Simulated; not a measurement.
## MnBr2: the effect of functional

MnBr2:

```xyz
3
Lattice="3.8200 0.0000 0.0000 -1.9100 3.3082 0.0000 0.0000 0.0000 6.1900" Properties=species:S:1:pos:R:3 pbc="T T T"
Br    1.9100    1.1027    4.6425
Br    0.0000    2.2055    1.5475
Mn    0.0000    0.0000    0.0000
```

Alike in all runs:

```yaml
Program: an electronic-structure code
Task: band structure
Potentials_or_basis: all-electron LAPW, scalar-relativistic
Cutoff: 216 eV (chosen from the basis error)
Basis_error_allowed: 0.002 eV/atom
k_mesh: 8 × 8 × 5
Occupations: fermi-dirac, width 0.05 eV
Spin: collinear spin, ferromagnetic start
Starting_moments: "[0.0, 0.0, 4.0] μB"
```

```csv
functional,gap on the mesh (eV),pressure (GPa),largest force (eV/Å)
PBEsol,1.36,-1.4,0.40
LDA,1.10,-3.5,0.55
r2SCAN,?,?,?
```

What does the run with functional r2SCAN give?

gap on the mesh 2.53 eV; pressure 0.6 GPa; largest force 0.24 eV/Å.

Caveats: the cell's inner coordinates are idealised or old, which leaves forces on the atoms; this functional lacks dispersion, which binds the layers, so the pressure and a relaxed spacing across them are unreliable (some runs).

Wall-clock times with 3 atoms in the input: LDA band structure, 21 s; PBEsol band structure, 25 s; r2SCAN band structure, 34 s. They ran on 4 threads of AMD EPYC 7R43 (Zen 3). Each time covers all that its run computed. The hosts were shared, and the program was a development build.
